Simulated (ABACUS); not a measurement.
# SnP (I4mm) in ABACUS: equation of state, part 2 of 2

ABACUS 3.10.1. Earlier steps stand in the parts before.

## (3) Equation of state, PBE, 21.49 Å³/atom (volume scaled by 0.96)

INPUT reads:

```
INPUT_PARAMETERS
suffix              SnP
calculation         scf
basis_type          pw
pseudo_dir          ./
symmetry            1
dft_functional      pbe
ecutwfc             73
pseudo_rcut         10
nspin               1
nbands              14
ks_solver           dav
smearing_method     fd
smearing_sigma      0.00367493
scf_thr             1e-08
scf_nmax            100
mixing_type         broyden
mixing_beta         0.7
cal_force           1
cal_stress          1
kpar                4
```

STRU reads:

```
ATOMIC_SPECIES
Sn 118.7100 Sn.upf
P 30.9738 P.upf

LATTICE_CONSTANT
1.8897261246

LATTICE_VECTORS
-1.8943885283 1.8943885283 2.9940220104
1.8943885283 -1.8943885283 2.9940220104
1.8943885283 1.8943885283 -2.9940220104

ATOMIC_POSITIONS
Direct

Sn
0.0
1
0.0006089000 0.0006089000 0.0000000000 1 1 1

P
0.0
1
0.5713921000 0.5713921000 0.0000000000 1 1 1
```

KPT reads:

```
K_POINTS
0
Gamma
10 10 10 0 0 0
```

Potentials or basis: PseudoDojo NC SR 0.4.1 PBE standard, plane waves.

Command:

```
$ OMP_NUM_THREADS=1 mpirun -np 4 abacus > log
```

running log:

```text
ABACUS v3.10.1

               Atomic-orbital Based Ab-initio Computation at UStc

 ------------------------------------------------------------------------------------

 READING GENERAL INFORMATION
                           global_out_dir = OUT.SnP/
                           global_in_card = INPUT
                               pseudo_dir = ./
                              orbital_dir =
                                    DSIZE = 4
                                    GSIZE = 1

 READING UNITCELL INFORMATION
                                    ntype = 2
                  lattice constant (Bohr) = 1.88973
              lattice constant (Angstrom) = 1

 READING ATOM TYPE 1
[... 454 lines left out ...]
       3       -11.0901     0.00800000
       4       -11.0608     0.00800000
       5       -11.0586     0.00800000
       6      -0.486761     0.00800000
       7        1.89191     0.00800000
       8        8.48403     0.00800000
       9        9.72383     0.00800000
      10        11.2551    5.15790e-08
      11        12.4013    5.72062e-18
      12        12.7009    1.42800e-20
      13        13.6400    9.94926e-29
      14        19.7868    4.05142e-82

[... levels at 20 further k points ...]

------------------------------------------------------------------------------------------
 TOTAL-FORCE (eV/Angstrom)
------------------------------------------------------------------------------------------
                       Sn1         0.0000000000         0.0000000000         0.2506329295
                        P1         0.0000000000         0.0000000000        -0.2506329295
------------------------------------------------------------------------------------------

----------------------------------------------------------------
 TOTAL-STRESS (KBAR)
----------------------------------------------------------------
        53.7404411818        -0.0000000000         0.0000000000
        -0.0000000000        53.7404411818        -0.0000000000
        -0.0000000000        -0.0000000000        45.0589303935
----------------------------------------------------------------
 TOTAL-PRESSURE: 50.846604 KBAR

 --------------------------------------------
 !FINAL_ETOT_IS -2332.9054504229543454 eV
 --------------------------------------------
```

stdout:

```text
ABACUS v3.10.1

               Atomic-orbital Based Ab-initio Computation at UStc

%%%%%%%%%%%%%%%%%%%%%%%%%%%%%%%%%%%%%%%%%%%%%%%%%%%%%%%%%%%%%%%%%%%%%%%%%%%%%%%%%%%%%%%%%%%%%%%%%%%%%%%%%
 Warning: the number of valence electrons in pseudopotential > 4 for Sn: [Kr] 4d10 5s2 5p2
[... 33 lines left out ...]
 TOTAL-STRESS (KBAR)
----------------------------------------------------------------
        53.7404411818        -0.0000000000         0.0000000000
        -0.0000000000        53.7404411818        -0.0000000000
        -0.0000000000        -0.0000000000        45.0589303935
----------------------------------------------------------------
 TOTAL-PRESSURE: 50.846604 KBAR
```

Run time: 22 s. Hardware: 4 MPI ranks of Intel Xeon 6975P-C (Granite Rapids), shared host; peak memory 0.4 GiB.

What came out:

```yaml
Free_energy: -2332.9055 eV
Pressure: 5.1 GPa
Largest_force: 0.251 eV/Å
Band_gap_on_the_k_mesh: none (metal or under the smearing width)
```

## (4) Equation of state, PBE, 21.94 Å³/atom (volume scaled by 0.98)

INPUT is that of step 3.

Changes to STRU since step 3:

```diff
@@ -8,5 +8,5 @@
 LATTICE_VECTORS
--1.8943885283 1.8943885283 2.9940220104
-1.8943885283 -1.8943885283 2.9940220104
-1.8943885283 1.8943885283 -2.9940220104
+-1.9074536896 1.9074536896 3.0146710905
+1.9074536896 -1.9074536896 3.0146710905
+1.9074536896 1.9074536896 -3.0146710905
```

KPT is that of step 3.

Command:

```
$ OMP_NUM_THREADS=1 mpirun -np 4 abacus > log
```

Run time: 23 s. Hardware: 4 MPI ranks of Intel Xeon 6975P-C (Granite Rapids), shared host; peak memory 0.4 GiB.

Results (log left out):

```yaml
Free_energy: -2332.9287 eV
Pressure: 3.3 GPa
Largest_force: 0.190 eV/Å
Band_gap_on_the_k_mesh: none (metal or under the smearing width)
```

## (5) Equation of state, PBE, 22.38 Å³/atom

INPUT is that of step 4.

Changes to STRU since step 4:

```diff
@@ -8,5 +8,5 @@
 LATTICE_VECTORS
--1.9074536896 1.9074536896 3.0146710905
-1.9074536896 -1.9074536896 3.0146710905
-1.9074536896 1.9074536896 -3.0146710905
+-1.9203422812 1.9203422812 3.0350411077
+1.9203422812 -1.9203422812 3.0350411077
+1.9203422812 1.9203422812 -3.0350411077
```

KPT is that of step 4.

Command:

```
$ OMP_NUM_THREADS=1 mpirun -np 4 abacus > log
```

It took 21 s on 4 MPI ranks of Intel Xeon 6975P-C (Granite Rapids), shared host; peak memory 0.4 GiB.

Results (log left out):

```
Free energy            : -2332.9423 eV
Pressure               : 1.6 GPa
Largest force          : 0.134 eV/Å
Band gap on the k mesh : none (metal or under the smearing width)
```

## (6) Equation of state, PBE, 22.83 Å³/atom (volume scaled by 1.02)

INPUT is that of step 5.

Changes to STRU since step 5:

```diff
@@ -8,5 +8,5 @@
 LATTICE_VECTORS
--1.9203422812 1.9203422812 3.0350411077
-1.9203422812 -1.9203422812 3.0350411077
-1.9203422812 1.9203422812 -3.0350411077
+-1.9330601504 1.9330601504 3.0551413035
+1.9330601504 -1.9330601504 3.0551413035
+1.9330601504 1.9330601504 -3.0551413035
```

KPT is that of step 5.

Potentials or basis: PseudoDojo NC SR 0.4.1 PBE standard, plane waves.

Command:

```
$ OMP_NUM_THREADS=1 mpirun -np 4 abacus > log
```

It took 20 s on 4 MPI ranks of Intel Xeon 6975P-C (Granite Rapids), shared host; peak memory 0.4 GiB.

The run converged. Its results:

```yaml
Free_energy: -2332.9473 eV
Pressure: 0.2 GPa
Largest_force: 0.080 eV/Å
Band_gap_on_the_k_mesh: none (metal or under the smearing width)
```

## (7) Equation of state, PBE, 23.28 Å³/atom (volume scaled by 1.04)

INPUT is that of step 6.

Changes to STRU since step 6:

```diff
@@ -8,5 +8,5 @@
 LATTICE_VECTORS
--1.9330601504 1.9330601504 3.0551413035
-1.9330601504 -1.9330601504 3.0551413035
-1.9330601504 1.9330601504 -3.0551413035
+-1.9456128408 1.9456128408 3.0749804392
+1.9456128408 -1.9456128408 3.0749804392
+1.9456128408 1.9456128408 -3.0749804392
```

KPT is that of step 6.

Command:

```
$ OMP_NUM_THREADS=1 mpirun -np 4 abacus > log
```

It took 19 s on 4 MPI ranks of Intel Xeon 6975P-C (Granite Rapids), shared host; peak memory 0.4 GiB.

It converged, with:

```
Free energy            : -2332.9447 eV
Pressure               : -1.1 GPa
Largest force          : 0.028 eV/Å
Band gap on the k mesh : none (metal or under the smearing width)
```

## (8) Equation of state, PBE, 23.73 Å³/atom (volume scaled by 1.06)

INPUT is that of step 7.

Changes to STRU since step 7:

```diff
@@ -8,5 +8,5 @@
 LATTICE_VECTORS
--1.9456128408 1.9456128408 3.0749804392
-1.9456128408 -1.9456128408 3.0749804392
-1.9456128408 1.9456128408 -3.0749804392
+-1.9580056134 1.9580056134 3.0945668300
+1.9580056134 -1.9580056134 3.0945668300
+1.9580056134 1.9580056134 -3.0945668300
```

KPT is that of step 7.

Command:

```
$ OMP_NUM_THREADS=1 mpirun -np 4 abacus > log
```

Run time: 18 s. Hardware: 4 MPI ranks of Intel Xeon 6975P-C (Granite Rapids), shared host; peak memory 0.4 GiB.

The run converged. Its results:

* Free energy: -2332.9352 eV
* Pressure: -2.2 GPa
* Largest force: 0.020 eV/Å
* Band gap on the k mesh: none (metal or under the smearing width)

## (9) Equation of state, PBE

Potentials or basis: PseudoDojo NC SR 0.4.1 PBE standard, plane waves.

This step only gathers the single runs of the series.

What came out:

```
Equilibrium volume                        : 22.90 Å³/atom
Bulk modulus at fixed shape and positions : 69 GPa
Pressure derivative of the bulk modulus   : 4.8
```

Energy against volume, from the lowest point:
| volume (Å³/atom) | energy (meV/atom) |
| --- | --- |
| 21.042 | 37.90 |
| 21.489 | 20.92 |
| 21.937 | 9.31 |
| 22.385 | 2.52 |
| 22.832 | 0.00 |
| 23.280 | 1.30 |
| 23.728 | 6.02 |

Caveat: the cell was scaled at fixed shape and fractional positions, which overstates the stiffness of a crystal with free parameters, most of all of layers and chains.
